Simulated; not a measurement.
An 8-atom cell of InF₃ started from a crystallographic database, relaxed with r2SCAN in a PAW code: space group R-3c (No. 167), trigonal; a = 5.297 Å, c = 14.601 Å in the conventional setting, 14.78 Å³ an atom. In has 6 F at 2.08 Å; F has 2 In at 2.08 Å. The primitive cell holds 8 atoms in 118.26 Å³. Spin-unpolarised throughout; all numbers are computed.

Computed values: PBE gives a gap of 4.33 eV and PBE0 (25 % exact exchange) 7.21 eV; one over PBE's mean ε∞ is 0.424. HSE06 (4×4×4) gives a least gap of 6.46 eV, with the direct gap within 0.05 eV of it. PBEsol's static dielectric constant, on its own cell and averaged over directions, is 6.3.

Question: Taking the gap as linear in the share of unscreened exchange, estimate the gap of the hybrid whose share is 1/ε∞.

Answer: The slope is (7.21 − 4.33)/0.25 = 11.52 eV per unit share, so E_g ≈ 4.33 + 11.52 × 0.424 = 9.21 eV. The run with that share gives 9.28 eV (4×4×4 mesh), +0.07 eV from the straight line.

Question: At what wavelength does absorption set in by HSE06, excitons left aside?

Answer: λ = 1239.84 eV nm/E: 192 nm for the least gap. That lies in the ultraviolet, so by this gap the crystal is transparent to visible light.

Question: As a gate dielectric 2.5 nm thick, what equivalent oxide thickness and capacitance would it have, with 3.9 for amorphous SiO₂?

Answer: EOT = t × 3.9/κ = 2.5 × 3.9/6.3 = 1.55 nm; C/A = ε₀κ/t = 8.854 × 6.3/2.5 = 22.3 fF/µm². This takes the ideal crystal's mean κ, without interface layers; the tensor is anisotropic (6.0, 6.0, 6.9), so an oriented film differs.

Spin-orbit coupling is left out, which matters wherever the heavy atoms make up the band edges.

The meshes of the hybrids are coarse, so their gaps aren't converged to the digits shown.

Time and hardware: 10 timed runs behind this needed 3.1 s to 3.2 min of wall time each (median 55 s), on 4 threads of Arm Neoverse V1. For example: PBE band structure (8 atoms), 4.3 s; PBEsol relaxation (8 atoms), 23 s; PBE relaxation (8 atoms), 27 s; PBE0 single point (8 atoms), 97 s; HSE06 single point (8 atoms), 97 s; PBEsol phonon run, 3.2 min. This isn't a like-for-like benchmark. The hosts were shared, and the program was a development build.
